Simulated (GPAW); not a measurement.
Crystal: NbB2.

```
CELL_PARAMETERS angstrom
3.08600 0.00000 0.00000
-1.54300 2.67255 0.00000
0.00000 0.00000 3.30600
ATOMIC_POSITIONS crystal
Nb 0.00000 0.00000 0.00000
B 0.66667 0.33333 0.50000
B 0.33333 0.66667 0.50000
```

| Quantity | Value |
| --- | --- |
| Program | GPAW 26.7.0 |
| Task | relaxation of cell and atoms |
| Functional | PBEsol |
| Dispersion | D3 |
| Potentials or basis | PAW data sets generated in the run's folder for this functional |
| Cutoff | 800 eV |
| Basis | pw |
| k mesh | 7 × 7 × 6 |
| Occupations | fermi-dirac, width 0.05 eV |
| Spin | no spin polarisation |

At the start: pressure -6.1 GPa; volume 9.09 Å³/atom.

Task: Where does the relaxation end?

Result: Over 3 steps the energy falls by 3.3 meV/atom and the volume is 8.91 Å³/atom (-2.0 %); space group P6/mmm (No. 191, to 0.05 Å).

The path:
```tsv
step	energy change (eV)	largest force (eV/Å)	pressure (GPa)	volume (Å³)
1	0.0000	0.0000	-6.13	27.27
2	-0.0044	0.0000	-4.66	27.13
3	-0.0100	0.0000	0.11	26.72
```

Final structure:
```xyz
3
Lattice="3.0656 0.0000 0.0000 -1.5328 2.6549 0.0000 0.0000 0.0000 3.2824" Properties=species:S:1:pos:R:3 pbc="T T T"
Nb    0.0000    0.0000    0.0000
B     1.5328    0.8850    1.6412
B     0.0000    1.7700    1.6412
```

Caveat: the real-space grid changes only in steps as the cell moves; pairwise dispersion overbinds metals, which lowers pressure and volume.

The PBEsol+D3 cell relaxation behind this (3 atoms in its input) took 56 s (wall time) on one thread of Arm Neoverse V1. The host was shared, so the time is rough.
